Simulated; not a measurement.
SiB6:

```
CELL_PARAMETERS angstrom
4.13000 0.00000 0.00000
0.00000 4.13000 0.00000
0.00000 0.00000 4.13000
ATOMIC_POSITIONS crystal
Si 0.00000 0.00000 0.00000
B 0.50000 0.50000 0.79000
B 0.50000 0.50000 0.21000
B 0.50000 0.79000 0.50000
B 0.79000 0.50000 0.50000
B 0.50000 0.21000 0.50000
B 0.21000 0.50000 0.50000
```

Base run:

- Program: an electronic-structure code
- Functional: PBEsol
- Potentials or basis: built-in PAW
- Cutoff: 420 eV (not typed: the program's choice for these potentials)
- k mesh: 7 × 7 × 7
- Occupations: gaussian, width 0.05 eV
- Spin: no spin polarisation

Its results: band gap on the k mesh 0.48 eV, indirect (least direct gap 1.43 eV); pressure 1.7 GPa; largest force 2.624 eV/Å.

The run is repeated on the same cell with these changes: dispersion from none to D3(BJ). What comes out?

Band gap on the k mesh 0.48 eV, indirect (least direct gap 1.43 eV); pressure -1.0 GPa; largest force 2.619 eV/Å.

Dispersion adds attraction, which lowers the pressure at fixed volume and, as a term added to the energy, leaves the levels alone.

Caveats: the PAW data sets come from PBE, with cores solved anew for the run's functional, which leaves a small shift of forces and pressure; forces of over 1 eV/Å show positions far from the minimum, so gaps and moduli don't describe the material at rest; odd divisions of the mesh miss points on the zone boundary, where band edges often lie, so the gap on the mesh can be too wide (some runs); the k mesh misses the band edges, so the gap on the mesh is wider than the one along the path (some runs).

Wall time of the runs with 7 atoms in the input: PBEsol single point, 0.48 s; PBEsol+D3(BJ) band structure, 1.2 s. They ran on 4 threads of Arm Neoverse V2. Launch command: `dft run input.yaml --threads 4 --pin off --max-ram 11264MiB --backend cpu --events-out ev --progress --plain --runs-dir out`. The times give a sense of scale, and aren't a controlled comparison. The hosts were shared with other jobs. The program was a development build.
